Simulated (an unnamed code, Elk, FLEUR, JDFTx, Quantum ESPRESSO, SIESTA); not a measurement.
# One calculation of MgS, 7 ways

```xyz
2
Lattice="0.0000 2.6016 2.6016 2.6016 0.0000 2.6016 2.6016 2.6016 0.0000" Properties=species:S:1:pos:R:3 pbc="T T T"
S     2.6016    2.6016    2.6016
Mg    0.0000    0.0000    0.0000
```

Alike in all runs: task equation of state; functional LDA; k mesh 9 × 9 × 9; occupations fermi-dirac, width 0.05 eV; no spin polarisation; no spin-orbit coupling. LDA stands for any of its common fits.

| program and potentials | plane-wave cutoff (eV) | notes | equilibrium volume (Å³/atom) | bulk modulus (GPa) |
| --- | --- | --- | --- | --- |
| SIESTA, files PseudoDojo sr-lda-0.4.1-standard, DZP (energy shift 0.003 Ry; two zetas on semicore shells) | - | atomic basis | 17.41 | 81.3 |
| Elk, all-electron APW+lo, large basis | - | - | 16.87 | 83.2 |
| JDFTx, PseudoDojo-SR-LDA-0.4.1-standard with smoothed tails | 1143 | - | 16.89 | 83.1 |
| Quantum ESPRESSO, GBRV 1.5 LDA | 612 | - | 16.87 | 83.5 |
| Quantum ESPRESSO, PseudoDojo 0.4.1 SR LDA standard | 1143 | - | 16.89 | 83.0 |
| FLEUR, all-electron, FLAPW | - | - | 16.86 | 83.4 |
| unnamed code, all-electron LAPW, scalar-relativistic | - | - | 16.87 | 83.2 |

The equilibrium volume spans 16.86 (FLEUR, all-electron, FLAPW) to 17.41 Å³/atom (SIESTA, files PseudoDojo sr-lda-0.4.1-standard, DZP (energy shift 0.003 Ry; two zetas on semicore shells)), with all-electron results at 16.86 to 16.87. The bulk modulus spans 81.3 (SIESTA, files PseudoDojo sr-lda-0.4.1-standard, DZP (energy shift 0.003 Ry; two zetas on semicore shells)) to 83.5 GPa (Quantum ESPRESSO, GBRV 1.5 LDA), with all-electron results at 83.2 to 83.4. Rows in atomic bases carry the error of their basis and grid, which can be large.

Differences between rows come from potentials, basis sets and numerical settings, since the functional is the same but for its coding. Runs on potential files found faulty are left out.

Wall times with 2 atoms in the input: LDA equation of state in the unnamed code, 9 s on one thread. The hosts were shared with other jobs. The unnamed code was a development build. Quantum ESPRESSO was version 7.5.
